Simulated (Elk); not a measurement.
Ce under changes of volume

One of the cells (29.355 Å³/atom); the others are scaled copies at fixed shape and fractional positions:

```xyz
1
Lattice="-1.9433 1.9433 1.9433 1.9433 -1.9433 1.9433 1.9433 1.9433 -1.9433" Properties=species:S:1:pos:R:3 pbc="T T T"
Ce    0.0000    0.0000    0.0000
```

This isn't the form of Ce at room conditions, which is fcc.

* Program: Elk 11.2.3 (patched build)
* Functional: PBEsol
* Potentials or basis: APW+lo converged
* rgkmax: 10
* k mesh: 10 × 10 × 10
* Occupations: fermi-dirac, width 0.05 eV
* Spin: collinear spin, ferromagnetic start
* Seed fields in the spheres: [1.0] a.u.

| volume (Å³/atom) | energy over the lowest point (meV/atom) | moment (μB per cell) |
| --- | --- | --- |
| 27.593 | 0.00 | 0.00 |
| 28.181 | 17.22 | 0.00 |
| 28.768 | 36.33 | 0.38 |
| 29.355 | 55.78 | 0.75 |
| 29.942 | 73.03 | 1.01 |
| 30.529 | ? | ? |
| 31.116 | 105.03 | 1.32 |

Q: What does the run at 30.529 Å³/atom give?

A: Energy over the lowest point 89.40 meV/atom; moment 1.19 μB per cell.

Worked out: A Birch-Murnaghan fit of order 3 (a polynomial in V^(-2/3)) to the other rows has no minimum within the range. It gives 90.21 meV/atom at 30.529 Å³/atom, against the run's 89.40. A parabola through the other rows of the moment, of slope 0.373 μB per Å³/atom there, gives 1.15 μB, against the run's 1.19.

Energies are extrapolated to zero smearing.

Caveats: no other magnetic states were tried; the magnetic or orbital state may not be the lowest; some core charge leaks from the spheres.

Timing: 7 timed runs behind this (PBEsol equation of state) took 47 s to 2.7 min of wall time each (median 60 s), on 4 threads of Arm Neoverse V1. Launch command: `OMP_NUM_THREADS=4 elk`. The hosts were shared, so the times are rough.
